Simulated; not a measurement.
# K3Sb with Ge replacing Sb: which input changes reach the field gradients?

Cell: a supercell of K3Sb (space group P6_3/mmc) built from a structure deposited in the COD, with all atoms left at the host's positions.

```cif
data_K18GeSb5
_symmetry_space_group_name_H-M 'P-62m'
_symmetry_Int_Tables_number 189
_cell_length_a 10.4356
_cell_length_b 10.4356
_cell_length_c 10.6930
_cell_angle_alpha 90.000
_cell_angle_beta 90.000
_cell_angle_gamma 120.000
loop_
_atom_site_label
_atom_site_type_symbol
_atom_site_symmetry_multiplicity
_atom_site_Wyckoff_symbol
_atom_site_fract_x
_atom_site_fract_y
_atom_site_fract_z
K1 K 3 f 0.6667 0.6667 0.0000
K4 K 3 g 0.6667 0.6667 0.5000
K7 K 2 e 0.0000 0.0000 0.3330
K8 K 4 h 0.3333 0.6667 0.3330
K10 K 6 i 0.0000 0.6667 0.8330
Ge Ge 1 a 0.0000 0.0000 0.0000
Sb20 Sb 2 c 0.3333 0.6667 0.0000
Sb22 Sb 3 g 0.0000 0.6667 0.5000
```

One atom of each set is listed.

Reference run. Computed with an electronic-structure code: DFT, PBE, plane waves and PAW, scalar-relativistic, 420 eV cutoff, Γ-centred 2×2×2 k-points, Fermi–Dirac smearing 0.01 eV, cell charge -1.

It gives V_zz (10²¹ V/m²) Ge 0.46 (η 0.00), Sb20 3.90 (η 0.00), K4 3.62 (η 0.02), among others. Each of these runs changes the input as listed (caps on SCF iterations aside):

A. scf.occupations.method: fermi_dirac → cold; scf.occupations.width: 0.01 → 0.025
B. magnetization: not typed → {spin_polarized: true}; hamiltonian.xc: pbe → pbesol; hamiltonian.dispersion: not typed → d4

(1) How does each run end, and how far do the gradients move?

Results:

(1) 

```tsv
run	Ge V_zz (η)	Sb20 V_zz (η)	K4 V_zz (η)	largest change of a gradient tensor, all atoms	note
A	0.44 (0.00)	3.95 (0.00)	3.62 (0.02)	0.04	converged
B	0.45 (0.00)	3.84 (0.00)	3.44 (0.02)	0.17	converged; another functional; absolute moment 0.0 → 0.3 μB
```

Run B moves them most, on K4 (V_zz from 3.62 to 3.44); against its own size the tensor moves most on K10 among sites above 0.3 (by 0.07, V_zz from -0.97 to -0.91).

Run B changes magnetization, hamiltonian.xc together, so the table can't tell their shares apart.

On the reference run: The run isn't spin-polarised, and a state with spin may lie lower. The defect repeats with the cell of 24 atoms, so it feels its images: sites between two images don't show the values beside a lone defect, and zeros or small values of η there can come from the images' arrangement. K and Sb carry a gradient in the pure host already, so the values there aren't the defect's effect alone. A uniform background compensates the cell's charge. The defect cell has no gap above 0.1 eV on its mesh, so the values can hang on the smearing and the k-mesh. Without spin–orbit coupling (the program notes it for Sb) the gradients can shift by some per cent, and by up to a factor of two, as the program warns. With these PAW files V_zz is typically within 2 to 3 % of all-electron values, but misses above 10 % occur on Sb. The neighbours have not yet relaxed around the defect (largest force 0.17 eV/Å), so a real crystal will differ.

Timing: 3 timed runs behind this (inputs of 24 atoms) needed 64 s to 2.5 min of wall time each, on one thread of Arm Neoverse V2. Launch command: `dft run input.yaml --threads 1 --pin off --max-ram 3072MiB --backend cpu --events-out ev --progress --plain --runs-dir out`. The machines were shared with other jobs. The program was a development build.
